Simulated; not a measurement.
**EuAl2Ga2**

The computed numbers are results of PBE, scalar-relativistic (collinear spin) in a plane-wave PAW code at 420 eV, 10×10×10 k-mesh, Gaussian smearing of 0.05 eV; PAW files: the program's generated set soft_2.

```cif
data_structure
_symmetry_space_group_name_H-M 'P 1'
_symmetry_Int_Tables_number 1
_cell_length_a 6.2948
_cell_length_b 6.2948
_cell_length_c 6.2948
_cell_angle_alpha 140.124
_cell_angle_beta 140.124
_cell_angle_gamma 57.665
_cell_volume 101.64
loop_
_atom_site_label
_atom_site_type_symbol
_atom_site_fract_x
_atom_site_fract_y
_atom_site_fract_z
_atom_site_occupancy
Al1 Al 0.75000 0.25000 0.50000 1
Al2 Al 0.25000 0.75000 0.50000 1
Eu1 Eu 0.00000 0.00000 0.00000 1
Ga1 Ga 0.61358 0.61358 0.00000 1
Ga2 Ga 0.38642 0.38642 0.00000 1
```

The chain of runs began from a structure of the Materials Project database, expanded in volume; all values here are this work's own. Such entries can be computed or ordered models and not known phases.

```
Space group                                           : I4/mmm (No. 139)
Volume                                                : 20.33 Å³/atom
Band gap                                              : zero (metallic)
Density of states at the Fermi level                  : 0.27 states/(eV·atom)
Magnetic state                                        : ferromagnetic
Site spin moments                                     : Eu 6.78 μB
Spin moment of the cell                               : 6.98 μB
Bader charges                                         : Al 0.85; Eu 1.20; Ga -1.45 e
f electrons (orthogonalised atomic orbitals)          : Eu 6.83
Formation energy from the elements (0 K, uncorrected) : -0.43 eV/atom
Bulk modulus (Birch–Murnaghan)                        : 60 GPa
Pressure derivative B0′                               : 5.1
```

**What was measured.** From “Charge density wave behavior and order-disorder in the antiferromagnetic metallic series Eu(Ga1-xAlx)4”, 2018, arxiv:1804.02076, for a bulk crystal of EuAl2Ga2 at 90 K: lattice constant a 4.3301 ± 0.0007 Å; lattice constant c 10.9253 ± 0.0017 Å.

**Against experiment.** A measured lattice constant a of EuAl2Ga2 is 4.3301 Å (90 K; “Charge density wave behavior and order-disorder in the antiferromagnetic metallic series Eu(Ga1-xAlx)4”, 2018, arxiv:1804.02076); the calculated 4.293 Å misses it by -0.9 %. A measured lattice constant c of EuAl2Ga2 is 10.9253 Å (90 K; “Charge density wave behavior and order-disorder in the antiferromagnetic metallic series Eu(Ga1-xAlx)4”, 2018, arxiv:1804.02076); the calculated 11.029 Å misses it by +0.9 %. The calculation is for a static lattice, without zero-point motion or thermal expansion.

Without a U the 4f levels of Eu lie too near the Fermi level, so their share of the states there, and what hangs on it, is overstated. No spin–orbit coupling, a notable omission for heavy elements. The run wasn't fully tested for a lower electronic state. Site moments are of spin, integrated over atomic spheres.

Cost: 8 of the runs behind this (inputs of 5 atoms) took 24 to 43 s of wall time each (median 32 s), on 4 threads of Intel Xeon 6975P-C (Granite Rapids). Launch command: `dft run input.yaml --threads 4 --pin off --max-ram 7168MiB --backend cpu --events-out ev --progress --plain --runs-dir out`. The hosts were shared with other jobs. The program was a development build.
